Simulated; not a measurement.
# What moves the pressure of AgI?

```yaml
crystal:
  lattice:
    - [0.00000, 3.23650, 3.23650]
    - [3.23650, 0.00000, 3.23650]
    - [3.23650, 3.23650, 0.00000]
  atoms:
    - { symbol: Ag, position: [0.00000, 0.00000, 0.00000] }
    - { symbol: I, position: [0.75000, 0.75000, 0.75000] }
```

Atoms are numbered in the order listed.

The cell is COD entry 9008829, as deposited and not checked against the literature; nothing was relaxed. It differs from other determinations.

Level of theory: DFT, PBE, all-electron LAPW, scalar-relativistic.

Settings: a Γ-centred 7×7×7 k mesh, Fermi–Dirac smearing of 0.01 eV, basis error target 0.5 meV/atom, no spin polarisation.

Spin–orbit coupling is off unless a change turns it on.

In this reference run the pressure is 2.2 GPa (positive in compression). Each change below is made alone, on the same k mesh, with fractional coordinates held unless an atom is moved; x, y and z are the Cartesian axes.

(1) One change shifts the pressure by -2.6 GPa. Which?
A. no relativity
B. atom 1 (Ag) moved by (0.1414, 0.1414, 0.0000) Å
C. functional lda
D. volume scaled by 1.02
E. functional pbesol
F. spin-orbit coupling on

## Answers

(1) E. The others give: volume scaled by 1.02, -0.7 GPa; spin-orbit coupling on, 0.0 GPa; atom 1 (Ag) moved by (0.1414, 0.1414, 0.0000) Å, +0.6 GPa; functional lda, -4.3 GPa; no relativity, +1.9 GPa.

Run times: 7 timed runs behind this (inputs of 2 atoms) needed 14 s to 3.2 min of wall time each (median 28 s), on one thread of various AMD EPYC, Arm Neoverse and Intel Xeon processors. Launch command: `dft run input.yaml --threads 1 --pin off --max-ram 2048MiB --backend cpu --events-out ev --progress --plain --runs-dir out`. The hosts were shared with other jobs. The program was a development build.
